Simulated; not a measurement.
The following input was run with an electronic-structure code.

```yaml
crystal:
  lattice:
    - [3.0471097964, 0.0359493088, 0.0579827561]
    - [0.0359493088, 3.0471097964, 0.0579827561]
    - [0.06692, 0.06692, 3.4487222]
  atoms:
    - { symbol: Zn, position: [0.514878927, 0.514878927, 0.5236812222] }
    - { symbol: Pd, position: [-0.014878927, -0.014878927, -0.0236812222] }
basis:
  ecutwfc: 420
kpoints:
  mp_grid: { grid: [12, 12, 10] }
hamiltonian:
  xc: pbe
scf:
  occupations: { method: gaussian, width: 0.1 }
output:
  forces: true
  stress: true
  eigenvalues: true
```

Launched with
```bash
dft run input.yaml --threads 1 --pin off --max-ram 1331MiB --backend cpu --events-out ev --progress --plain --runs-dir out
```

The calculation used an electronic-structure code, DFT PBE, scalar-relativistic, plane waves, PAW.

Part of what the program printed, abridged:

```
Pseudopotentials: kind: paw
Pseudopotential: Zn, paw, valence charge 12, recommended cutoff 420 eV (normal)
Pseudopotential: Pd, paw, valence charge 18, recommended cutoff 420 eV (normal)
Functional definition: PBE
Crystal: 2 atoms, lattice volume = 31.993 Å³
Basis set: ecut = 420 eV, 623 PW (Γ), exchange–correlation on 48×48×48 points (8 copies of the dense FFT grid, shifted against one another)
Bands: 19, of which v1, the nominal top of the filled ones, is band 15 counted from 1 (14 counted from 0)
Symmetry: 2 space group operations
Space group: Cm (ITA 8), of the structure as read, at distance tolerance 3.2e-5 Å
k-points: 398 of 1440 (time reversal used)
Initial density: superposition of atomic densities (neutral atoms: chi_scale 0, normalization atom), corrected by the library's trained network
Initial wavefunctions: pseudopotential atomic-orbital guess
Functional: x = pbe(κ = 0.804, μ = 0.21951497), c = pbe(β = 0.06672455)
SCF iter   1: F=—  HF=-10292.820431 eV  |F-HF|=—  |Δ(HF+E_count)|=         —  Δρ=3.54e-3  dr2=2.79e-3  ethr=1.77e-3  ⟨swp⟩=5.1  Hψ=35524  notcnv=0
SCF iter   2: F=—  HF=-10292.820718 eV  |F-HF|=—  |Δ(HF+E_count)|=   2.87e-4  Δρ=2.02e-3  dr2=1.22e-3  ethr=9.30e-6  ⟨swp⟩=1.6  Hψ=11993  notcnv=0
SCF iter   3: F=—  HF=-10292.820553 eV  |F-HF|=—  |Δ(HF+E_count)|=   1.65e-4  Δρ=2.54e-4  dr2=1.01e-5  ethr=4.05e-6  ⟨swp⟩=2.1  Hψ=9430  notcnv=0
SCF iter   4: F=—  HF=-10292.820545 eV  |F-HF|=—  |Δ(HF+E_count)|=   7.18e-6  Δρ=1.03e-4  dr2=2.05e-6  ethr=3.38e-8  ⟨swp⟩=2.0  Hψ=12222  notcnv=0
SCF iter   5: F=—  HF=-10292.820545 eV  |F-HF|=—  |Δ(HF+E_count)|=   8.64e-7  Δρ=3.63e-5  dr2=2.43e-7  ethr=6.84e-9  ⟨swp⟩=2.0  Hψ=11487  notcnv=0
SCF iter   6: F=-10292.820544 eV  HF=-10292.820544 eV  |F-HF|=1.17e-8  |Δ(HF+E_count)|=   4.12e-8  Δρ=8.30e-6  dr2=1.76e-8  ethr=3.33e-10  ⟨swp⟩=5.0  Hψ=30556  notcnv=0
SCF 1 converged in 6 iterations: F = -10292.820544 eV  dr2 = 1.76e-8
SCF converged after 6 iterations
Free energy (F): -10292.820544 eV
Harris-Foulkes:  -10292.820544 eV  (|F-HF|=1.17e-8)
Internal energy: -10292.817026 eV  (E = F + TS)
E sigma→0 (E₀):  -10292.818785 eV
Entropy (-TS):   -0.003519 eV (-1.759 meV/atom)
Fermi energy:    14.147829 eV
--- Per-component energies (eV) ---
  E_band       = -151.248505
  E_kinetic    = 643.447727
  E_local      = -3560.614814  (includes V_loc(G=0)·N_el)
  E_nonlocal   = 830.142636
  E_hartree    = 1462.034648
  E_xc         = -305.164570
  E_vxc        = -262.605302  (∫ρ·V_xc dr)
  E_paw        = -5577.703072  (= ΣΔE_a)
  E_vpaw       = -725.687319  (= ΣTr[D̂ρ^β])
  E_aug_tail   = -0.000149  (compensation charges beyond the density's cutoff)
  E_ewald      = -3784.959432
  E_smearing   = -0.003519  (= −TS)
--- Forces (eV/Å), atoms counted from 1 ---
  atom   1  Zn    -0.14585917    -0.14585917    -0.45172781
  atom   2  Pd     0.14579444     0.14579444     0.45153747
--- Stress (GPa, compression-positive) ---
       -9.602661      -0.216917      -0.700190
       -0.216917      -9.602661      -0.700190
       -0.700190      -0.700190      -8.272443
  P = ⅓ Tr σ = -9.1593 GPa (-91.593 kbar)
--- Band table (eV; the first three rows and the last of 398) ---
  k-point 0: bands = ["-70.2398", "-35.9729", "-35.9511", "-35.9335", "5.6109", "6.8353", "6.8871", "7.3257", "7.3452", "7.4322", "10.5373", "10.7633", "12.2792", "12.2934", "12.5310", "18.2191", "21.5283", "21.6108", "23.5072"]
  k-point 1: bands = ["-70.2398", "-35.9742", "-35.9510", "-35.9336", "5.7473", "6.8482", "6.9158", "7.3276", "7.3468", "7.4346", "10.5272", "10.7563", "12.2114", "12.2302", "12.5275", "17.3135", "21.7677", "21.8451", "24.6482"]
  k-point 2: bands = ["-70.2396", "-35.9777", "-35.9508", "-35.9339", "6.1386", "6.8827", "7.0047", "7.3324", "7.3508", "7.4416", "10.5006", "10.7032", "12.0411", "12.0729", "12.5179", "15.6661", "22.4456", "22.5039", "26.6854"]
  k-point 397: bands = ["-70.2306", "-36.0120", "-36.0068", "-35.9670", "7.0020", "7.0977", "7.1028", "7.5547", "7.6480", "9.7187", "9.9460", "9.9958", "12.6719", "13.1485", "16.2693", "18.6105", "19.1623", "19.6599", "20.0920"]
```

The calculation finished and met its thresholds.

The PBE single point behind this (2 atoms in its input) needed 13 s of wall time on one thread (processor not recorded). The program was a development build.
